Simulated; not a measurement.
(001) slab cut from the bulk of TaN, 15 Å of vacuum:

```xyz
7
Lattice="2.9502 0.0000 0.0000 -1.4751 2.5549 0.0000 0.0000 0.0000 23.6933" Properties=species:S:1:pos:R:3 pbc="T T T"
N     0.0000    0.0000    7.5000
Ta    0.0000    1.7033    8.9489
N     0.0000    0.0000   10.3978
Ta    0.0000    1.7033   11.8467
N     0.0000    0.0000   13.2955
Ta    0.0000    1.7033   14.7444
N     0.0000    0.0000   16.1933
```

Method: DFT PBE, scalar-relativistic, plane waves, PAW. Plane waves to 420 eV, a k mesh through Γ of 12×12×1 on the computed 7-atom cell and Gaussian smearing (0.10 eV); no spin polarisation. A dipole correction removes the field between periodic images along c.

This base run converges in 10 iterations with a largest force of 7.018 eV/Å and a work function of 7.68 eV on the top face.

One setting at a time is then changed, some of them on purpose to poor values; changes count from the base run, energies are extrapolated to zero smearing, atoms stay where they are, a change of functional drops any dispersion correction, and risky runs are capped at 50 to 100 iterations. The slab isn't stoichiometric (Ta3N4).

Task: What happens with functional PBEsol?

Result: It converges in 11 iterations; Δφ top (eV) +0.04, largest force (eV/Å) 6.848, largest change of a force (eV/Å) 0.307.

Task: What happens with no dipole correction, vacuum of 15 Å?

Result: It converges in 10 iterations; ΔE (meV/atom) 0.0, largest force (eV/Å) 7.018, largest change of a force (eV/Å) 0.000.

Task: What happens with functional r2SCAN (500 eV)?

Result: It converges in 9 iterations; Δφ top (eV) +0.22, largest force (eV/Å) 7.464, largest change of a force (eV/Å) 0.639.

Task: What happens with field of 4.0 V/Å along c?

Result: It converges in 17 iterations; ΔE (meV/atom) -483.3, largest force (eV/Å) 7.557, largest change of a force (eV/Å) 0.692.

Task: What happens with occupations gaussian 1.5 eV?

Result: It converges in 7 iterations; ΔE (meV/atom) -30.2, Δφ top (eV) +0.04, largest force (eV/Å) 5.196, largest change of a force (eV/Å) 1.822.

Spin-orbit coupling is left out, which matters for the bands of heavy elements. Spin polarisation was left out, and a magnetic state may lie lower. In some of the runs (field 4.0, cutoff 200, vacuum 7) charge leaks into the vacuum, so their work functions can be off.

The reference crystal is a form of TaN, which isn't its usual structure.

Cost: 10 runs of about 4.8 core-minutes in all, on Intel Xeon Processor @ 2.50GHz (Skylake/Cascade Lake) (shared hosts).